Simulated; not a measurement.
# MgPd: a nudged elastic band by PAW and LAPW

How high is the barrier in MgPd when atom 1 (Mg) and its images move by one cell vector a? Run with PAW and LAPW; the cell is small, so the move is collective. Both runs start alike, so that frozen cores can be judged against all electrons.

Method: DFT PBE, scalar-relativistic.

## Step 1: The system as given

The cell holds 2 atoms (MgPd): a = 3.160 Å, b = 3.160 Å, c = 3.160 Å, α = 90.00°, β = 90.00°, γ = 90.00°.

As a file:

```
Mg Pd
1.0
     3.16000    0.00000    0.00000
     0.00000    3.16000    0.00000
     0.00000    0.00000    3.16000
Mg Pd
1 1
Direct
  0.00000 0.00000 0.00000
  0.50000 0.50000 0.50000
```

The cell comes from a crystallographic database entry that wasn't checked; take it as a given geometry, which may be far from equilibrium.

## Step 2: Frozen-core PAW

The input, input.yaml:

```yaml
crystal:
  lattice:
    - [3.16, 0.0, 0.0]
    - [0.0, 3.16, 0.0]
    - [0.0, 0.0, 3.16]
  atoms:
    - { symbol: Mg, position: [0.0, 0.0, 0.0] }
    - { symbol: Pd, position: [0.5, 0.5, 0.5] }
kpoints:
  mp_grid: { grid: [7, 7, 7] }
scf:
  occupations: { method: fermi_dirac, width: 0.05 }
hamiltonian:
  xc: pbe
  pseudopotentials: { kind: paw }
output:
  forces: true
neb:
  images: 3
  f_tol: 0.05
  max_iterations: 40
  relax_end_points: true
  final_atoms:
    - { symbol: Mg, position: [1.0, 0.0, 0.0] }
    - { symbol: Pd, position: [0.5, 0.5, 0.5] }
```

Command:

```console
$ dft run input.yaml --threads 4 --pin off --max-ram 4096MiB --backend cpu --events-out ev --progress --plain --runs-dir out
```

Output, shortened:

```text
Warning: neb: disabling space-group detection — the band's intermediate images generally break the endpoint symmetry, so no spatial operation reduces the k-mesh or symmetrises the density, except that a semilocal band can use its path's symmetry ahead of convergence; time reversal is [...]
Warning: between the path's two end points as given, atom 0 moves 3.160 Å, but a periodic copy of its final position lies 0.000 Å from its initial position (atoms with a nearer copy: 1). The path is placed between the positions as given. If the final geometry was wrapped back into the [...]
Pseudopotentials: kind: paw
Pseudopotential: Mg, paw, valence charge 10, recommended cutoff 420 eV (normal)
Pseudopotential: Pd, paw, valence charge 18, recommended cutoff 420 eV (normal)
Functional definition: PBE
[...]
parallel-image band execution: 3 concurrent image workers
NEB image 0
Crystal: 2 atoms, lattice volume = 31.554 Å³
Basis set: ecut = 420 eV, 619 PW (Γ), exchange–correlation on 48×48×48 points (8 copies of the dense FFT grid, shifted against one another)
Bands: 18, of which v1, the nominal top of the filled ones, is band 14 counted from 1 (13 counted from 0)
Symmetry: 1 space group operations
k-points: 172 of 343 (time reversal used)
[...]
SCF iter   1: F=—  HF=-8898.091717 eV  |F-HF|=—  |Δ(HF+E_count)|=         —  Δρ=1.11e-3  dr2=2.11e-4  ethr=1.77e-3  ⟨swp⟩=5.5  Hψ=14803  notcnv=0
[...]
NSCF: frozen V_eff on 172 k-points
NEB image 4
[...]
SCF iter   2: F=—  HF=-8898.092070 eV  |F-HF|=—  |Δ(HF+E_count)|=   3.52e-4  Δρ=5.02e-4  dr2=3.86e-5  ethr=7.55e-7  ⟨swp⟩=2.4  Hψ=6805  notcnv=0
[...]
NSCF: frozen V_eff on 172 k-points
NEB end point (image 0): max|allowed force component| = 4.481e-7 eV/Å (the criterion of neb.relax_end_points is 1.000e-2)
NEB end point (image 4): max|allowed force component| = 4.967e-7 eV/Å (the criterion of neb.relax_end_points is 1.000e-2)
NEB image 0, for its relaxation
[...]
NEB image 0, for its relaxation
[...]
NEB image 0, for its relaxation
[...]
NEB image 0, for its relaxation
[...]
NEB image 0, for its relaxation
[...]
NEB image 0, for its relaxation
[...]
NEB image 0, for its relaxation
[...]
NEB image 0, for its relaxation
[...]
NEB image 0
[...]
NSCF: frozen V_eff on 172 k-points
NEB end point (image 0): relaxed in 48 SCF iterations, 0.000000 eV lower, largest move of an atom 0.000 Å; tested for a saddle point, 0 escaped on the way
NEB image 4, for its relaxation
[...]
NEB image 4, for its relaxation
[...]
NEB image 4, for its relaxation
[...]
NEB image 4, for its relaxation
[...]
NEB image 4, for its relaxation
[...]
NEB image 4, for its relaxation
[...]
NEB image 4, for its relaxation
[...]
NEB image 4, for its relaxation
[...]
NEB image 4
[...]
NSCF: frozen V_eff on 172 k-points
NEB end point (image 4): relaxed in 48 SCF iterations, 0.000000 eV lower, largest move of an atom 0.000 Å; tested for a saddle point, 0 escaped on the way
NEB image 1
Symmetry: 8 space group operations
[...]
NEB image 2
[...]
[...]
```

## Step 3: More of the same log: atom 1 (Mg) and its images move by one cell vector a

The log, continued, shortened:

```text
NEB image 3
[...]
NEB iter   1: max|band force component| = 2.448e-7 eV/Å  barrier→ = 2.8557 eV  barrier← = 2.8557 eV  CI = image 2  Δτ_max = 0.0000 Å  (42 SCF iters)
[...]
NEB iter   2: max|band force component| = 1.898e-9 eV/Å  barrier→ = 2.8557 eV  barrier← = 2.8557 eV  CI = image 2  Δτ_max = 0.0000 Å  (140 SCF iters)
SCF converged after 6 iterations
Free energy (F): -8895.236390 eV
[...]
E sigma→0 (E₀):  -8895.234200 eV
Entropy (-TS):   -0.004381 eV (-2.190 meV/atom)
Fermi energy:    13.772723 eV
[...]
--- Forces (eV/Å), atoms counted from 1 ---
  atom   1  Mg     0.00000000     0.00000000    -0.00000000
  atom   2  Pd    -0.00000000     0.00000000    -0.00000000
[...]
--- Band table (eV; the first three rows and the last of 172) ---
[...]
  forward barrier  = 2.855683 eV
  backward barrier = 2.855683 eV
  lagrangian_above_aufbau_ev (what the smearing adds, to first order; not taken off the barriers): saddle image -0.003012 eV, end points -0.003977 and -0.003977 eV
  climbing image's point = a first-order saddle point (lowest curvatures found: -13.99 and 41.33 eV/Å²)
  energies are F+E_penalty+E_count in eV, relative to image 0
  image     s (Å)  Δ vs image 0  max|band force component| (eV/Å)
      0    0.0000      0.000000                                 —
      1    0.5586      1.255107                         3.215e-10
  *   2    1.1172      2.855683                          1.898e-9
      3    1.6758      1.255107                         3.998e-10
      4    2.2345     -0.000000                                 —
  saddle-point geometry (image 2):
  cell:  # Å, volume = 31.5545 Å³
    - [3.16, 0.0, 0.0]
    - [0.0, 3.16, 0.0]
    - [0.0, 0.0, 3.16]
  atoms:
    - { symbol: Mg, position: [0.49999999999999994, 0.0, 0.0] }
    - { symbol: Pd, position: [0.49999999999999994, 0.49999999999999994, 0.49999999999999994] }
```

Run time: 82 s. Hardware: 4 threads of Arm Neoverse V2, shared host; peak memory 0.78 GiB.

## Step 4: The band, image by image

The 3 inner images lie between the fixed ends 0 and 4. Energy is taken from image 0, and the path length is the program's own coordinate along the band.

```tsv
image	path (Å)	energy (eV)	Mg1 x y z (Å)	Pd2 x y z (Å)	band force (eV/Å)
0	0.000	0.0000	0.00 0.00 0.00	1.58 1.58 1.58	-
1	0.559	1.2551	0.79 0.00 0.00	1.58 1.58 1.58	0.000
2*	1.117	2.8557	1.58 0.00 0.00	1.58 1.58 1.58	0.000
3	1.676	1.2551	2.37 0.00 0.00	1.58 1.58 1.58	0.000
4	2.234	0.0000	3.16 0.00 0.00	1.58 1.58 1.58	-
```

The star marks the climbing image.

image, energy (eV) and a bar:
```
        0      0.000 
        1      1.255 #############
        2      2.856 ##############################
        3      1.255 #############
        4      0.000
```

Positions of all images (Å):

```xyz
2
Lattice="3.160 0.000 0.000 0.000 3.160 0.000 0.000 0.000 3.160" Properties=species:S:1:pos:R:3 pbc="T T T" image=0 dE=0.0000
Mg    0.000    0.000    0.000
Pd    1.580    1.580    1.580
2
Lattice="3.160 0.000 0.000 0.000 3.160 0.000 0.000 0.000 3.160" Properties=species:S:1:pos:R:3 pbc="T T T" image=1 dE=1.2551
Mg    0.790    0.000    0.000
Pd    1.580    1.580    1.580
2
Lattice="3.160 0.000 0.000 0.000 3.160 0.000 0.000 0.000 3.160" Properties=species:S:1:pos:R:3 pbc="T T T" image=2 dE=2.8557
Mg    1.580    0.000    0.000
Pd    1.580    1.580    1.580
2
Lattice="3.160 0.000 0.000 0.000 3.160 0.000 0.000 0.000 3.160" Properties=species:S:1:pos:R:3 pbc="T T T" image=3 dE=1.2551
Mg    2.370    0.000    0.000
Pd    1.580    1.580    1.580
2
Lattice="3.160 0.000 0.000 0.000 3.160 0.000 0.000 0.000 3.160" Properties=species:S:1:pos:R:3 pbc="T T T" image=4 dE=0.0000
Mg    3.160    0.000    0.000
Pd    1.580    1.580    1.580
```

## Step 5: LAPW, all electrons

Edit input.yaml of step 2 so:

```diff
@@ -14,3 +14,3 @@
   xc: pbe
-  pseudopotentials: { kind: paw }
+  pseudopotentials: { kind: all_electron, lapw: { basis_error: 0.001 } }
 output:
```

Command:

```console
$ dft run input.yaml --threads 4 --pin off --max-ram 4096MiB --backend cpu --events-out ev --progress --plain --runs-dir out
```

Output, shortened:

```text
Warning: neb: disabling space-group detection — the band's intermediate images generally break the endpoint symmetry, so no spatial operation reduces the k-mesh or symmetrises the density, except that a semilocal band can use its path's symmetry ahead of convergence; time reversal is [...]
Warning: between the path's two end points as given, atom 0 moves 3.160 Å, but a periodic copy of its final position lies 0.000 Å from its initial position (atoms with a nearer copy: 1). The path is placed between the positions as given. If the final geometry was wrapped back into the [...]
LAPW: plane waves up to 7.856 Å⁻¹, error target 1.0e-3 eV per atom; small_component_spin mean_spin; Mg in spheres of 1.200 Å, 10 of its electrons in bands, Dirac shells []; Pd in spheres of 1.455 Å, 18 of its electrons in bands, Dirac shells []
[...]
Pseudopotentials: kind: all_electron
Pseudopotential: Mg, LAPW, valence charge 10, Koelling and Harmon's equation, gaussian nucleus
Pseudopotential: Pd, LAPW, valence charge 18, Koelling and Harmon's equation, gaussian nucleus
[... 1 set-up line as earlier in the session ...]
[...]
parallel-image band execution: 3 concurrent image workers
[...]
the basis was enlarged: its passes take 709.3 KiB over the memory plan, 1 of 1 planned eigensolver slots
[...]
NEB image 3
[...]
the basis was enlarged: its passes take 184.6 KiB over the memory plan, 2 of 2 planned eigensolver slots
[...]
NEB iter   1: max|band force component| = 4.950e-14 eV/Å  barrier→ = 2.8577 eV  barrier← = 2.8577 eV  CI = image 2  Δτ_max = 0.0000 Å  (52 SCF iters)
NEB image 1
[...]
NEB image 2
[...]
NEB image 3
[...]
NEB image 1
NSCF: frozen V_eff on 172 k-points
NEB image 3
NSCF: frozen V_eff on 172 k-points
NEB image 2
NSCF: frozen V_eff on 172 k-points
[...]
NEB image 2, as the band closes
[...]
NEB point 1 about image 2
[...]
NEB point 2 about image 2
[...]
NEB point 3 about image 2
the walk goes on from step 1 on a new basis, cutoff 409.3 eV. Why: the LAPW basis doesn't serve this geometry: the muffin-tin spheres of Mg and Pd overlap: the atoms stand 2.154 Å apart, and the radii add up to 2.167 Å
parallel-image band execution: 3 concurrent image workers
```

## Step 6: More of the same log: atom 1 (Mg) and its images move by one cell vector a, LAPW in place of PAW files

The log, continued, shortened:

```text
NEB end point (image 0): relaxed in 55 SCF iterations, -0.000000 eV lower, largest move of an atom 0.000 Å; tested for a saddle point, 0 escaped on the way
NEB end point (image 4): relaxed in 55 SCF iterations, -0.000000 eV lower, largest move of an atom 0.000 Å; tested for a saddle point, 0 escaped on the way
NEB image 0
Basis set: ecut = 409.3267933406972 eV, 619 PW (Γ), exchange–correlation at level 2
[...]
the basis was enlarged: its passes take 6.2 MiB over the memory plan, 4 of 4 planned eigensolver slots
[...]
NSCF: frozen V_eff on 172 k-points
the basis was enlarged: its passes take 6.7 MiB over the memory plan, 4 of 4 planned eigensolver slots
NEB image 4
[...]
the basis was enlarged: its passes take 6.2 MiB over the memory plan, 4 of 4 planned eigensolver slots
[...]
  forward barrier  = 2.857661 eV
  backward barrier = 2.857661 eV
  lagrangian_above_aufbau_ev (what the smearing adds, to first order; not taken off the barriers): saddle image -0.003010 eV, end points -0.003980 and -0.003980 eV
  climbing image's point = a first-order saddle point (lowest curvatures found: -13.99 and 41.37 eV/Å²)
  energies are F+E_penalty+E_count in eV, relative to image 0
  image     s (Å)  Δ vs image 0  max|band force component| (eV/Å)
      0    0.0000      0.000000                                 —
      1    0.5586      1.256704                          2.987e-7
  *   2    1.1172      2.857661                         3.080e-14
      3    1.6758      1.256704                          2.987e-7
      4    2.2345      0.000000                                 —
  saddle-point geometry (image 2):
  cell:  # Å, volume = 31.5545 Å³
    - [3.16, 0.0, 0.0]
    - [0.0, 3.16, 0.0]
    - [0.0, 0.0, 3.16]
  atoms:
    - { symbol: Mg, position: [0.49999999999999994, 0.0, 0.0] }
    - { symbol: Pd, position: [0.49999999999999994, 0.49999999999999994, 0.49999999999999994] }
```

It took 18 min on 4 threads of Arm Neoverse V2, shared host; peak memory 2.3 GiB.

## Step 7: Images and barrier

The 3 inner images lie between the fixed ends 0 and 4. Energy is taken from image 0, and the path length is the program's own coordinate along the band.

```tsv
image	path (Å)	energy (eV)	Mg1 x y z (Å)	Pd2 x y z (Å)	band force (eV/Å)
0	0.000	0.0000	0.00 0.00 0.00	1.58 1.58 1.58	-
1	0.559	1.2567	0.79 0.00 0.00	1.58 1.58 1.58	0.000
2*	1.117	2.8577	1.58 0.00 0.00	1.58 1.58 1.58	0.000
3	1.676	1.2567	2.37 0.00 0.00	1.58 1.58 1.58	0.000
4	2.234	0.0000	3.16 0.00 0.00	1.58 1.58 1.58	-
```

The star marks the climbing image.

image, energy (eV) and a bar:
```
        0      0.000 
        1      1.257 #############
        2      2.858 ##############################
        3      1.257 #############
        4      0.000
```

## Step 8: Outcome

| quantity | value |
| --- | --- |
| PAW: barrier forwards | 2.856 eV |
| PAW: barrier backwards | 2.856 eV |
| PAW: second end relative to first | 0.000 eV |
| PAW: highest image | 2 of 0 to 4, climbing |
| PAW: band iterations | 2 |
| LAPW: barrier forwards | 2.858 eV |
| LAPW: barrier backwards | 2.858 eV |
| LAPW: second end relative to first | 0.000 eV |
| LAPW: highest image | 2 of 0 to 4, climbing |
| LAPW: band iterations | 2 |

**Reading.** PAW: The barrier from the first end is 2.86 eV, 110 times kT at 300 K. The two ends lie within 1 meV of each other. The program found one negative curvature at the climbing image, so it is a first-order saddle. LAPW: The barrier from the first end is 2.86 eV, 111 times kT at 300 K. One curvature at the top is negative and the next is not: a first-order saddle point. The highest points differ by 2 meV between the methods. Since every periodic image moves, this is not the barrier of a lone defect. LAPW took about 13 times as long as PAW (18 min against 82 s, on a shared host and with the outputs that each input asks for).
